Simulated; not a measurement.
The system is Li2S.

```xyz
3
Lattice="0.0000 2.8445 2.8445 2.8445 0.0000 2.8445 2.8445 2.8445 0.0000" Properties=species:S:1:pos:R:3 pbc="T T T"
S     0.0000    0.0000    0.0000
Li    4.2668    4.2668    4.2668
Li    1.4223    1.4223    1.4223
```

Base run:

- Program: an electronic-structure code
- Functional: PBE
- Potentials or basis: all-electron LAPW, scalar-relativistic
- Cutoff: 167 eV
- Density cutoff: 668 eV
- Basis error allowed: 0.001 eV/atom
- k mesh: 8 × 8 × 8
- Occupations: fermi-dirac, width 0.05 eV
- Spin: no spin polarisation

Its results: band gap on the k mesh 3.39 eV, indirect (least direct gap 4.29 eV); pressure 0.4 GPa.

Question: After a change of settings the same cell gave: band gap on the k mesh 3.22 eV, indirect (least direct gap 4.12 eV); pressure -0.8 GPa. Which change was it?
A. functional from PBE to PBEsol
B. functional from PBE to r2SCAN; basis error allowed from 0.001 eV/atom to 0.002 eV/atom
C. functional from PBE to LDA; basis error allowed from 0.001 eV/atom to 0.002 eV/atom

Answer: A.

PBEsol binds more tightly than PBE, so the same cell stands under less pressure.

Not every run made on this cell is shown here.

Cost: 6 timed runs behind this (inputs of 3 atoms) took 1.9 to 2.9 s of wall time each (median 2.4 s), on 2 threads of various Arm Neoverse and Intel Xeon processors. For example: LDA band structure, 2.2 s; PBEsol single point, 2.9 s. This isn't a like-for-like benchmark. The hosts were shared, so the times are rough. The program was a development build.
